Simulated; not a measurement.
## Two runs on CdAg

Structure from Materials Project entry mp-2642 (possibly hypothetical), not relaxed further. The listed cell was then made from it by scaling, straining or moving an atom.

First run: DFT, r2SCAN, all-electron LAPW, scalar-relativistic.

Command: `dft run input.yaml --threads 1 --pin off --max-ram 2048MiB --backend cpu --events-out ev --progress --plain --runs-dir out` The run took about 32 s on 1 thread of a shared machine.

```yaml
crystal:
  lattice:
    - [3.3527165, 0.0251453738, 0.0]
    - [0.0251453738, 3.3527165, 0.0]
    - [0.0, 0.0, 3.3527165]
  atoms:
    - { symbol: Cd, position: [0.5, 0.5, 0.5] }
    - { symbol: Ag, position: [0.0, 0.0, 0.0] }
kpoints:
  mp_grid: { grid: [11, 11, 11] }
scf:
  occupations: { method: fermi_dirac, width: 0.05 }
hamiltonian:
  xc: r2scan
  pseudopotentials: { kind: all_electron, lapw: { basis_error: 0.001 } }
output:
  forces: true
  stress: true
  eigenvalues: true
```

Result: converged; pressure -0.65 GPa; 11 SCF iterations.

The input is then changed:

```diff
@@ -8,7 +8,7 @@
     - { symbol: Ag, position: [0.0, 0.0, 0.0] }
 kpoints:
-  mp_grid: { grid: [11, 11, 11] }
+  mp_grid: { grid: [14, 14, 14] }
 scf:
-  occupations: { method: fermi_dirac, width: 0.05 }
+  occupations: { method: fermi_dirac, width: 0.2 }
 hamiltonian:
   xc: r2scan
```

(1) Predict the outcome of the changed run.

Answers

(1) It converged; energy at zero smearing +1.0 meV/atom from the first run; pressure -0.46 GPa; 11 SCF iterations.
